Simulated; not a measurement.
Level of theory: DFT PBE, scalar-relativistic, plane waves, PAW. Settings: cutoff 420 eV, Γ-centred meshes spaced at most about 0.3 Å⁻¹, and about 0.25 Å⁻¹ or finer for metals (2π included), Gaussian smearing. No spin polarisation.

Each guess is relaxed in cell and atoms at zero pressure, on a coarse mesh first where it starts far from rest and then on a converged one. The steps can't lower the symmetry of the start, but it can rise. Energies are static (0 K, no zero-point motion).

Two unrelaxed guesses for SiB3:

Guess 1.

```xyz
8
Lattice="2.8574 0.0000 0.0000 -1.4120 2.5063 0.0000 -0.1100 -1.5038 9.3506" Properties=species:S:1:pos:R:3 pbc="T T T"
Si   -0.7542    1.2454    1.7417
Si    2.0895   -0.2429    7.6089
B     0.7136   -1.0335    8.7038
B     0.6816    0.3345    2.8460
B     0.6218    2.0360    0.6468
B     0.6537    0.6680    6.5046
B     2.0976   -0.2700    4.1480
B    -0.7622    1.2725    5.2026
```

Guess 2.

```xyz
4
Lattice="1.3866 -1.8951 0.0000 1.3866 1.8951 0.0000 0.0000 0.0000 7.6214" Properties=species:S:1:pos:R:3 pbc="T T T"
Si    0.0000    0.0000    0.0000
B     1.3866    0.0000    5.7237
B     0.0000    0.0000    3.8107
B     1.3866    0.0000    1.8976
```

Task: Which guess leads to the lower structure, and by how much?

Result: Guess 1 ends lower, by 0.42 eV/atom. Guess 1: P-1 at 8.4 Å³/atom → P-3m1 at 7.9 Å³/atom; Guess 2: Cmmm at 10.0 Å³/atom → Cmmm at 10.8 Å³/atom. Counting B atoms around Si (those within 1.25 times the shortest such distance or 1.15 times the sum of covalent radii; a plus sign parts nearer from farther groups), the end of guess 1 has Si 6+6 and the end of guess 2 has Si 4+2. The end of guess 1 holds B–B nets (shortest 1.73 Å); the end of guess 2 holds B–B chains (shortest 1.64 Å). End of guess 1. Conventional cell: a = 2.926 Å, c = 8.569 Å. Around Si lie 6 B at 2.18–2.20 Å and 6 B at 2.58–2.69 Å; B on its first site has 3 B at 1.77 Å and 3 Si at 2.20 Å; B on its second site is surrounded by 4 B at 1.73–1.83 Å and 3 Si at 2.18 Å; 1 more site not described. End of guess 2. Conventional cell: a = 2.914 Å, b = 6.222 Å, c = 4.753 Å. Si is surrounded by 4 B at 2.13 Å and 2 B at 2.38 Å; B on a site of symmetry mm2 has 3 B at 1.64–1.67 Å and 2 Si at 2.13 Å; B on a site of symmetry mmm is surrounded by 4 B at 1.67 Å and 2 Si at 2.38 Å.

Ends held by symmetry can be saddle points. Neither end is the lowest form computed: that has space group Imma (No. 74), is reached from a Materials Project cell and lies 0.42 eV/atom below the better end. Even the lowest of the cells shown lies +0.38 eV/atom against the elements. Weakly bound directions are ill-defined at this level, which has no dispersion term (Cmmm), and this can change margins and order among such cells. Some types were kept out of the candidates beforehand, so the set may lack a known form.
